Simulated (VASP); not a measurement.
Wanted: the native input for a VASP 6.6.1 run.

| Quantity | Value |
| --- | --- |
| Task | band structure |
| Functional | PBE0 |
| Potentials or basis | VASP PAW PBE potentials, release 64 (Pb_d, Zr_sv, O) |
| Cutoff | 520 eV |
| k mesh | 4 × 4 × 4 |
| Occupations | gaussian, width 0.02 eV |
| Spin | no spin polarisation |
| Ladder | gaps |
| Grid for exact exchange (PRECFOCK) | Fast |
| Exchange at q = 0 | truncated |
| Further INCAR settings | ALGO = Normal; EDIFF = 1e-06; NBANDS = 30 |

Crystal: ZrPbO3.

```
Pb Zr O
1.0
     4.20893    0.00000    0.00000
     0.00000    4.20893    0.00000
     0.00000    0.00000    4.20893
Pb Zr O
1 1 3
Direct
  0.50000 0.50000 0.50000
  0.00000 0.00000 0.00000
  0.00000 0.50000 0.00000
  0.00000 0.00000 0.50000
  0.50000 0.00000 0.00000
```

The cell is a database's computed one.

These files were run (other wordings do the same):

POSCAR

```
ZrPbO3
1.0
    4.2089330000      0.0000000000      0.0000000000
    0.0000000000      4.2089330000      0.0000000000
    0.0000000000      0.0000000000      4.2089330000
Pb Zr O
1 1 3
Direct
    0.5000000000      0.5000000000      0.5000000000
    0.0000000000      0.0000000000      0.0000000000
    0.0000000000      0.5000000000      0.0000000000
    0.0000000000      0.0000000000      0.5000000000
    0.5000000000      0.0000000000      0.0000000000
```

INCAR.step1

```
SYSTEM = ZrPbO3
ALGO = Normal
EDIFF = 1E-5
ENCUT = 520
GGA = PE
ISIF = 2
ISMEAR = 0
KPAR = 4
LASPH = .True.
LCHARG = .False.
LMAXMIX = 4
LREAL = .False.
LWAVE = .True.
NBANDS = 30
NELM = 80
PREC = Accurate
SIGMA = 0.02
```

INCAR.step2

```
SYSTEM = ZrPbO3
AEXX = 0.25
ALGO = Normal
EDIFF = 1E-6
ENCUT = 520
GGA = PE
HFRCUT = -1
ISIF = 2
ISMEAR = 0
ISTART = 1
KPAR = 4
LASPH = .True.
LCHARG = .False.
LHFCALC = .True.
LMAXMIX = 4
LREAL = .False.
LWAVE = .False.
NBANDS = 30
NELM = 80
PREC = Accurate
PRECFOCK = Fast
SIGMA = 0.02
```

KPOINTS

```
k-points
0
Gamma
  4 4 4
  0 0 0
```

KPOINTS_OPT

```
path GXMGRX,MR
12
line-mode
reciprocal
 0.0000000000  0.0000000000  0.0000000000  G
 0.0000000000  0.5000000000  0.0000000000  X

 0.0000000000  0.5000000000  0.0000000000  X
 0.5000000000  0.5000000000  0.0000000000  M

 0.5000000000  0.5000000000  0.0000000000  M
 0.0000000000  0.0000000000  0.0000000000  G

 0.0000000000  0.0000000000  0.0000000000  G
 0.5000000000  0.5000000000  0.5000000000  R

 0.5000000000  0.5000000000  0.5000000000  R
 0.0000000000  0.5000000000  0.0000000000  X

 0.5000000000  0.5000000000  0.0000000000  M
 0.5000000000  0.5000000000  0.5000000000  R
```

Potentials or basis: VASP PAW PBE potentials, release 64 (Pb_d, Zr_sv, O).

Launch:

```bash
$ cat potpaw_PBE.64/Pb_d/POTCAR potpaw_PBE.64/Zr_sv/POTCAR potpaw_PBE.64/O/POTCAR > POTCAR
$ cp INCAR.step1 INCAR
$ mpirun -np 4 vasp_std > vasp.out
$ cp INCAR.step2 INCAR
$ mpirun -np 4 vasp_std > vasp.out
```

It gave:

The pressure is -6.6 GPa, the band gap on the k mesh is 4.14 eV, direct and the band gap along the path is 4.14 eV, direct.

Caveat: the PAW data sets were made with another functional, which shifts forces and pressure a little; spin-orbit coupling is left out, which as a rule narrows the gap of such compounds by several tenths of an eV.

Wall time 31 min on 4 MPI ranks on Intel(R) Xeon(R) 6975P-C (Granite Rapids), on a shared host, peak memory 0.25 GiB a rank.
